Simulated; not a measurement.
# SiO2: the cost of one run

Computed with an electronic-structure code (DFT, PBE, plane-wave PAW, default files, scalar-relativistic, as far as a step names no other, unless a step's input says otherwise).

## 1. Starting point

The structure is monoclinic, space group P2_1 (No. 4). The conventional cell has a = 4.931 Å, b = 8.180 Å, c = 5.005 Å, α = 90.00°, β = 118.37°, γ = 90.00°. Si (site symmetry 1) has 4 O at 1.60 to 1.61 Å as nearest neighbours. Si (site symmetry 1) has 4 O at 1.60 to 1.62 Å as nearest neighbours. O (site symmetry 1) has 2 Si at 1.61 to 1.62 Å as nearest neighbours. O (site symmetry 1) is surrounded by 2 Si at 1.60 Å. O (site symmetry 1) has 2 Si at 1.61 Å as nearest neighbours.

As a file:

```
CELL_PARAMETERS angstrom
4.93078 0.00000 0.00000
0.00000 8.17971 0.00000
-2.37805 0.00000 4.40403
ATOMIC_POSITIONS crystal
Si 0.58146 0.93778 0.34949
Si 0.74575 0.56366 0.30622
Si 0.41854 0.43778 0.65051
Si 0.25425 0.06366 0.69378
O 0.45118 0.94627 0.59022
O 0.65078 0.75069 0.30944
O 0.10911 0.54542 0.53410
O 0.67750 0.51129 0.96944
O 0.54882 0.44627 0.40978
O 0.34922 0.25069 0.69056
O 0.89089 0.04542 0.46590
O 0.32250 0.01129 0.03056
```

## 2. Gradients at the starting positions

File input.yaml:

```yaml
crystal:
  lattice:
    - [4.9307837218, 0.0, 0.0]
    - [0.0, 8.17971366, 0.0]
    - [-2.3780493166, 0.0, 4.4040313598]
  atoms:
    - { symbol: Si, position: [0.58146214, 0.9377826, 0.34949101] }
    - { symbol: Si, position: [0.74575334, 0.56365971, 0.3062191] }
    - { symbol: Si, position: [0.41853786, 0.4377826, 0.65050899] }
    - { symbol: Si, position: [0.25424666, 0.06365971, 0.6937809] }
    - { symbol: O, position: [0.45117988, 0.94626616, 0.59021594] }
    - { symbol: O, position: [0.65077594, 0.75068899, 0.3094447] }
    - { symbol: O, position: [0.10910545, 0.54541515, 0.53409971] }
    - { symbol: O, position: [0.67750332, 0.51128639, 0.96943849] }
    - { symbol: O, position: [0.54882012, 0.44626616, 0.40978406] }
    - { symbol: O, position: [0.34922406, 0.25068899, 0.6905553] }
    - { symbol: O, position: [0.89089455, 0.04541515, 0.46590029] }
    - { symbol: O, position: [0.32249668, 0.01128639, 0.03056151] }
kpoints:
  mp_grid: { grid: [5, 3, 5] }
scf:
  occupations: { method: fermi_dirac, width: 0.02 }
hamiltonian:
  xc: pbe
  pseudopotentials: { kind: paw }
output:
  forces: true
  stress: true
  populations: true
  efg: { quadrupole_moments_barn: { O: -0.02558 }, contact_densities: true }
```

Command:

```console
$ dft run input.yaml --threads 1 --pin off --max-ram 2560MiB --backend cpu --events-out ev --progress --plain --runs-dir out
```

Q: Estimate wall time and peak memory on 1 thread of Arm Neoverse V1, shared host.

About 31 s, with a peak of 0.43 GiB.
